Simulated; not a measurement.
NaGdSe2:

```
Gd Se Na
1.0
     2.08535    1.20398    6.91235
    -2.08535    1.20398    6.91235
     0.00000   -2.40796    6.91235
Gd Se Na
1 2 1
Cartesian
  0.0000 0.0000 0.0000
  0.0000 0.0000 5.2976
  0.0000 0.0000 15.4394
  0.0000 0.0000 10.3685
```

The cell comes from a database or a generator and needn't be the stable form of this composition.

Program: an electronic-structure code. Alike in all runs: task band structure; potentials or basis built-in PAW; spin collinear, ferromagnetic start; cell as given; smearing fermi-dirac 0.05 eV.

Order these runs on this cell by their band gap on the k mesh, lowest first.
A. level r2SCAN; k mesh 8 × 8 × 8; cutoff (eV) 500; points for each segment of the path 14
B. level PBE0; k mesh 6 × 6 × 6; cutoff (eV) 420; points for each segment of the path 4
C. level PBEsol; k mesh 8 × 8 × 8; cutoff (eV) 420; points for each segment of the path 14
D. level HSE06; k mesh 6 × 6 × 6; cutoff (eV) 420; points for each segment of the path 4

C (1.27 eV), A (1.93 eV), D (2.36 eV), B (3.03 eV).

Caveats: spin-orbit coupling is left out, which moves the levels of the heavy elements; a cell with one magnetic atom can't hold antiferromagnetic order, which such compounds often take; the magnetic or orbital state may not be the lowest (some runs); without U or exact exchange the f levels are misplaced, which can shift volumes (some runs).

A k mesh can miss the band edges.

Not every run made on this cell is shown here.

Timing: 4 timed runs behind this (inputs of 4 atoms) took 82 s to 7.5 min of wall time each, on 2 threads of AMD EPYC 7R13 (Zen 3) or Intel Xeon at 2.5 GHz (Skylake/Cascade Lake), plus one NVIDIA H100 GPU for 2 of the runs. The hosts were shared with other jobs. The program was a development build.
